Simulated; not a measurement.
# BaSrO2 (P4/mmm): reference runs

Reference runs on BaSrO2: the cell as given and a disturbed copy.

All numbers are computed with an electronic-structure code; they aren't measurements. Logs are shortened: lines on timing, memory, paths and dates and some standing lists are left out, and cuts for length are marked.

### Step 1. Starting point

The structure is tetragonal, space group P4/mmm (No. 123). Conventional cell: a = 3.842 Å, b = 3.842 Å, c = 5.428 Å, α = 90.00°, β = 90.00°, γ = 90.00°. Ba (site symmetry 4/mmm) has 6 O at 2.71 to 2.72 Å as nearest neighbours. Around Sr (site symmetry 4/mmm) lie 6 O at 2.71 to 2.72 Å. O (site symmetry 4/mmm) has 2 Sr at 2.71 Å and 4 Ba at 2.72 Å as nearest neighbours. O (site symmetry 4/mmm) is surrounded by 2 Ba at 2.71 Å and 4 Sr at 2.72 Å.

The cell comes from a database or a generator and needn't be the stable form of this composition.

### Step 2. Single point, PBE

The input, input.yaml:

```yaml
crystal:
  lattice:
    - [3.841857, 0.0, 0.0]
    - [0.0, 3.841857, 0.0]
    - [0.0, 0.0, 5.427798]
  atoms:
    - { symbol: Ba, position: [0.5, 0.5, 0.5] }
    - { symbol: Sr, position: [0.0, 0.0, 0.0] }
    - { symbol: O, position: [0.0, 0.0, 0.5] }
    - { symbol: O, position: [0.5, 0.5, 0.0] }
hamiltonian:
  xc: pbe
  pseudopotentials: { kind: paw }
kpoints:
  mp_grid: { grid: [7, 7, 5] }
scf:
  occupations: { method: fermi_dirac, width: 0.05 }
output:
  forces: true
  stress: true
  eigenvalues: true
```

Potentials or basis: built-in PAW.

Launch:

```console
$ dft run input.yaml --threads 2 --pin off --max-ram 5120MiB --backend cpu --events-out ev --progress --plain --runs-dir out
```

What it wrote:

```text
Warning: RAYON_NUM_THREADS=2 ignored (pool sized by the plan → 2); use --threads N
Engine: dft, aarch64-unknown-linux-gnu
Pseudopotentials: kind: paw
Pseudopotential: Ba, paw, valence charge 10, recommended cutoff 420 eV (normal), Ba.paw
Pseudopotential: Sr, paw, valence charge 10, recommended cutoff 420 eV (normal), Sr.paw
Pseudopotential: O, paw, valence charge 6, recommended cutoff 420 eV (normal), O.paw
Functional definition: PBE
  parameter kappa = 0.804
  parameter beta = 0.06672455060314922
  exchange = pbe_x(kappa = kappa, mu = beta*pi^2/3)
  correlation = pbe_c(beta = beta)
Crystal: 4 atoms, lattice volume = 80.114 Å³
Basis set: ecut = 420 eV, 1539 PW (Γ), exchange–correlation on 54×54×80 points (8 copies of the dense FFT grid, shifted against one another)
Bands: 20, of which v1, the nominal top of the filled ones, is band 16 counted from 1 (15 counted from 0)
Symmetry: 16 space group operations
Space group: P4/mmm (ITA 123), of the structure as read, at distance tolerance 4.3e-5 Å
k-points: 30 of 245
Non-local potential: Ba, projectors of the file, l = 0: 3, l = 1: 2, l = 2: 2, l = 3: 2
Non-local potential: Sr, projectors of the file, l = 0: 3, l = 1: 2, l = 2: 2
Non-local potential: O, projectors of the file, l = 0: 2, l = 1: 2, l = 2: 1
PAW form: soft (Blöchl's): semilocal exchange-correlation on the pseudo side does not see the compensation charge
PAW one-centre angular grid: Ba, 194 points (default); XC on 64 Gauss nodes
PAW one-centre angular grid: Sr, 110 points (default); XC on 64 Gauss nodes
PAW one-centre angular grid: O, 110 points (default); XC on 64 Gauss nodes
Initial density: superposition of atomic densities (neutral atoms: chi_scale 0, normalization atom), corrected by the library's trained network
Initial wavefunctions: pseudopotential atomic-orbital guess
Functional: x = pbe(κ = 0.804, μ = 0.2195149727645171), c = pbe(β = 0.06672455060314922)
SCF iter   1: F=—  HF=-10633.991386 eV  |F-HF|=—  |Δ(HF+E_count)|=         —  Δρ=1.12e-3  dr2=1.99e-3  ethr=1.77e-3  ⟨swp⟩=8.2  Hψ=3740  notcnv=0
preconditioner: auto → Resta (q_TF=auto, 2.341 Å⁻¹)  ε∞=3.7  [insulator: Δε(μ)=2.395 eV  Ē_g=13.246 eV  σ=0.050 eV  W_gap=1.00  n_scr=20 (ndim 8)  ℏωp=22.0 eV  f_vac=0.000  D(μ)=0.00/eV (n_scr^D=0)  ε∞_Penn≈3.7]
SCF iter   2: F=—  HF=-10633.991832 eV  |F-HF|=—  |Δ(HF+E_count)|=   4.46e-4  Δρ=6.88e-4  dr2=5.24e-4  ethr=6.20e-6  ⟨swp⟩=3.0  Hψ=1484  notcnv=0
SCF iter   3: F=—  HF=-10633.991854 eV  |F-HF|=—  |Δ(HF+E_count)|=   2.20e-5  Δρ=4.02e-4  dr2=2.21e-4  ethr=1.64e-6  ⟨swp⟩=2.1  Hψ=906  notcnv=0
SCF iter   4: F=—  HF=-10633.991831 eV  |F-HF|=—  |Δ(HF+E_count)|=   2.35e-5  Δρ=1.15e-4  dr2=3.16e-5  ethr=6.91e-7  ⟨swp⟩=2.1  Hψ=830  notcnv=0
SCF iter   5: F=—  HF=-10633.991764 eV  |F-HF|=—  |Δ(HF+E_count)|=   6.67e-5  Δρ=6.14e-5  dr2=3.47e-6  ethr=9.88e-8  ⟨swp⟩=2.4  Hψ=955  notcnv=0
SCF iter   6: F=—  HF=-10633.991766 eV  |F-HF|=—  |Δ(HF+E_count)|=   2.20e-6  Δρ=5.47e-5  dr2=1.93e-6  ethr=1.08e-8  ⟨swp⟩=2.0  Hψ=998  notcnv=0
SCF iter   7: F=-10633.991766 eV  HF=-10633.991766 eV  |F-HF|=1.45e-8  |Δ(HF+E_count)|=   2.65e-7  Δρ=9.98e-6  dr2=5.96e-8  ethr=3.13e-10  ⟨swp⟩=5.6  Hψ=3384  notcnv=0
SCF 1 converged in 7 iterations: F = -10633.991766 eV  dr2 = 5.96e-8
SCF converged after 7 iterations
Free energy (F): -10633.991766 eV
Harris-Foulkes:  -10633.991766 eV  (|F-HF|=1.45e-8)
Internal energy: -10633.991766 eV  (E = F + TS)
E sigma→0 (E₀):  -10633.991766 eV
Fermi energy:    9.291926 eV
--- Per-component energies (eV) ---
  E_band       = -91.288229
  E_kinetic    = 764.932664
  E_local      = -1477.842131  (includes V_loc(G=0)·N_el)
  E_nonlocal   = 354.858691
  E_hartree    = 451.840399
  E_xc         = -492.405675
  E_vxc        = -490.400679  (∫ρ·V_xc dr)
  E_paw        = -8235.569089  (= ΣΔE_a)
  E_vpaw       = -146.528367  (= ΣTr[D̂ρ^β])
  E_aug_tail   = 0.004796  (compensation charges beyond the density's cutoff)
  E_ewald      = -1999.811421
  E_smearing   = -0.000000  (= −TS)
  E_closure    = -0.000000  (closes the sum)
  Σ components = -10633.991766   (vs F -10633.991766, Δ=0.00e0)
--- Forces (eV/Å), atoms counted from 1 ---
  atom   1  Ba     0.00000000    -0.00000000     0.00000000
  atom   2  Sr     0.00000000     0.00000000     0.00000000
  atom   3  O     -0.00000000     0.00000000     0.00000000
  atom   4  O      0.00000000     0.00000000     0.00000000
  max |Σ_I F_I| component: 5.52e-30 eV/Å
--- Stress (GPa, compression-positive) ---
       -1.118201       0.000000       0.000000
        0.000000      -1.118201       0.000000
        0.000000       0.000000      -1.150119
  P = ⅓ Tr σ = -1.1288 GPa (-11.288 kbar)
--- Band table (eV; the first three rows and the last of 30) ---
  k-point 0: bands = ["-25.5242", "-17.2941", "-7.6532", "-7.4480", "-7.4480", "-7.3421", "-7.1066", "-2.7714", "-2.2407", "-2.2407", "7.3366", "7.3837", "7.3837", "7.7778", "7.7778", "7.8070", "10.4265", "11.0745", "13.1388", "13.1388"]
  k-point 1: bands = ["-25.5239", "-17.2930", "-7.8761", "-7.4465", "-7.4465", "-7.4099", "-6.8423", "-2.5828", "-2.2439", "-2.2439", "7.0007", "7.3208", "7.3450", "7.3450", "7.7563", "7.7563", "10.5882", "11.5695", "12.6829", "13.5136"]
  k-point 2: bands = ["-25.5233", "-17.2912", "-8.0742", "-7.5449", "-7.4440", "-7.4440", "-6.5401", "-2.2748", "-2.2490", "-2.2490", "6.5181", "6.6676", "7.2867", "7.2867", "7.7219", "7.7219", "11.0511", "11.8458", "12.3632", "13.6024"]
  k-point 29: bands = ["-25.4826", "-17.0843", "-8.1193", "-7.9483", "-7.7139", "-7.2407", "-6.6017", "-3.1023", "-2.9907", "-2.0429", "6.4990", "6.7234", "6.8636", "6.8899", "7.7639", "7.9939", "12.1811", "12.2936", "13.7536", "13.7976"]
```

Run time: 1.5 s. Hardware: 2 threads of Arm Neoverse V2, shared host; peak memory 0.36 GiB.

Results:

| Item | Value |
| --- | --- |
| Free energy | -10633.9918 eV |
| Pressure | -1.1 GPa |
| Band gap on the k mesh | 2.37 eV, indirect (least direct gap 2.47 eV) |

Caveat: odd divisions of the mesh miss points on the zone boundary, where band edges often lie, so the gap on the mesh can be too wide; spin-orbit coupling is left out, which moves the levels of the heavy elements.

### Step 3. Single point, PBE (atoms moved at random, drawn with an rms of 0.05 Å)

The input, input.yaml:

```yaml
crystal:
  lattice:
    - [3.841857, 0.0, 0.0]
    - [0.0, 3.841857, 0.0]
    - [0.0, 0.0, 5.427798]
  atoms:
    - { symbol: Ba, position: [0.507986, 0.512987, 0.499219] }
    - { symbol: Sr, position: [-0.004492, -0.011107, -0.003052] }
    - { symbol: O, position: [-0.001461, 0.009128, 0.50092] }
    - { symbol: O, position: [0.494808, 0.492044, -0.00209] }
hamiltonian:
  xc: pbe
  pseudopotentials: { kind: paw }
kpoints:
  mp_grid: { grid: [7, 7, 5] }
scf:
  occupations: { method: fermi_dirac, width: 0.05 }
output:
  forces: true
  stress: true
  eigenvalues: true
```

Potentials or basis: built-in PAW.

Launch:

```console
$ dft run input.yaml --threads 2 --pin off --max-ram 5120MiB --backend cpu --events-out ev --progress --plain --runs-dir out
```

What it wrote:

```text
Warning: RAYON_NUM_THREADS=2 ignored (pool sized by the plan → 2); use --threads N
[... 10 set-up lines as earlier in the session ...]
Crystal: 4 atoms, lattice volume = 80.114 Å³
Basis set: ecut = 420 eV, 1539 PW (Γ), exchange–correlation on 54×54×80 points (8 copies of the dense FFT grid, shifted against one another)
Bands: 20, of which v1, the nominal top of the filled ones, is band 16 counted from 1 (15 counted from 0)
Symmetry: 1 space group operations
Space group: P1 (ITA 1), of the structure as read, at distance tolerance 4.3e-5 Å
k-points: 123 of 245 (time reversal used)
[... 4 set-up lines as earlier in the session ...]
[... 15 lines left out ...]
SCF converged after 7 iterations
Free energy (F): -10633.979668 eV
Harris-Foulkes:  -10633.979668 eV  (|F-HF|=2.07e-8)
Internal energy: -10633.979668 eV  (E = F + TS)
E sigma→0 (E₀):  -10633.979668 eV
Fermi energy:    9.297395 eV
--- Per-component energies (eV) ---
  E_band       = -91.343120
  E_kinetic    = 764.925604
  E_local      = -1478.019278  (includes V_loc(G=0)·N_el)
  E_nonlocal   = 354.860838
  E_hartree    = 451.905386
  E_xc         = -492.402037
  E_vxc        = -490.396729  (∫ρ·V_xc dr)
  E_paw        = -8235.569488  (= ΣΔE_a)
  E_vpaw       = -146.527911  (= ΣTr[D̂ρ^β])
  E_aug_tail   = 0.004789  (compensation charges beyond the density's cutoff)
  E_ewald      = -1999.685482
  E_smearing   = -0.000000  (= −TS)
  E_closure    = -0.000000  (closes the sum)
  Σ components = -10633.979668   (vs F -10633.979668, Δ=0.00e0)
--- Forces (eV/Å), atoms counted from 1 ---
  atom   1  Ba    -0.11532252    -0.16171717    -0.04719087
  atom   2  Sr     0.07898253     0.17958639     0.02351766
  atom   3  O      0.02689784    -0.05308036     0.00962435
  atom   4  O      0.00943645     0.03519740     0.01405029
  max |Σ_I F_I| component: 1.37e-5 eV/Å
--- Stress (GPa, compression-positive) ---
       -1.087816       0.043348       0.009698
        0.043348      -1.184469       0.020914
        0.009698       0.020914      -1.145119
  P = ⅓ Tr σ = -1.1391 GPa (-11.391 kbar)
--- Band table (eV; the first three rows and the last of 123) ---
  k-point 0: bands = ["-25.5279", "-17.2988", "-7.6615", "-7.4565", "-7.4515", "-7.3350", "-7.1044", "-2.7751", "-2.2438", "-2.2425", "7.3346", "7.3824", "7.3850", "7.7690", "7.7760", "7.7993", "10.4372", "11.0743", "13.1348", "13.1404"]
  k-point 1: bands = ["-25.5275", "-17.2977", "-7.8810", "-7.4587", "-7.4500", "-7.3982", "-6.8441", "-2.5887", "-2.2468", "-2.2457", "7.0006", "7.2879", "7.3467", "7.3759", "7.7479", "7.7557", "10.5960", "11.5709", "12.6755", "13.5050"]
  k-point 2: bands = ["-25.5270", "-17.2960", "-8.0771", "-7.5489", "-7.4475", "-7.4399", "-6.5442", "-2.2850", "-2.2517", "-2.2502", "6.5216", "6.6684", "7.2887", "7.2925", "7.7138", "7.7224", "11.0536", "11.8405", "12.3661", "13.6021"]
  k-point 122: bands = ["-25.5022", "-17.1664", "-8.4502", "-8.0180", "-7.4678", "-7.0779", "-6.4847", "-2.4897", "-2.4043", "-2.1805", "6.0795", "6.5933", "6.7495", "6.9087", "7.0294", "7.2707", "12.3043", "12.8156", "13.8289", "14.0427"]
```

Run time: 10 s. Hardware: 2 threads of Arm Neoverse V2, shared host; peak memory 0.49 GiB.

Results:

* Free energy: -10633.9797 eV
* Pressure: -1.1 GPa
* Largest force: 0.204 eV/Å
* Band gap on the k mesh: 2.38 eV, indirect (least direct gap 2.47 eV)

Forces on the atoms (eV/Å):
```
Ba  -0.115 -0.162 -0.047
Sr   0.079  0.180  0.024
O    0.027 -0.053  0.010
O    0.009  0.035  0.014
```

Caveat: odd divisions of the mesh miss points on the zone boundary, where band edges often lie, so the gap on the mesh can be too wide; spin-orbit coupling is left out, which moves the levels of the heavy elements.
